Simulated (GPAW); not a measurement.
The system is MnS.

```
CELL_PARAMETERS angstrom
0.00000 2.47346 2.47346
2.47346 0.00000 2.47346
2.47346 2.47346 0.00000
ATOMIC_POSITIONS crystal
Mn 0.00000 0.00000 0.00000
S 0.75000 0.75000 0.75000
```

The cell is a database's computed one.

Base run:

```yaml
Program: GPAW 26.7.0
Functional: PBEsol
Potentials_or_basis: PAW data sets generated in the run's folder for this functional
Cutoff: 600 eV
Basis: pw
k_mesh: 9 × 9 × 9
Occupations: fermi-dirac, width 0.05 eV
Spin: collinear spin, ferromagnetic start
Starting_moments: "[4.0, 0.0] μB"
Hubbard_terms: Mn d U = 3 eV
```

Its results: pressure 43.8 GPa; net moment 4.24 μB per cell; site moments Mn +3.88; S +0.02 μB.

Task: After a change of settings the same cell gave: pressure 21.1 GPa; net moment 3.06 μB per cell; site moments Mn +2.88; S -0.03 μB. Which change was it?
A. hubbard terms from Mn d U = 3 eV to Mn d U = 1 eV
B. hubbard terms from Mn d U = 3 eV to none
C. hubbard terms from Mn d U = 3 eV to Mn d U = 2 eV

Result: A.

Caveats: a cell with one magnetic atom can't hold antiferromagnetic order, which such compounds often take; the pressure on the cell as given is tens of GPa (some runs).

Wall-clock times with 2 atoms in the input: PBEsol+U band structure (6 runs), 68 to 74 s each; PBEsol band structure, 1.7 min. They ran on one thread of Arm Neoverse V1. The times give a sense of scale, and aren't a controlled comparison. The hosts were shared, so the times are rough.
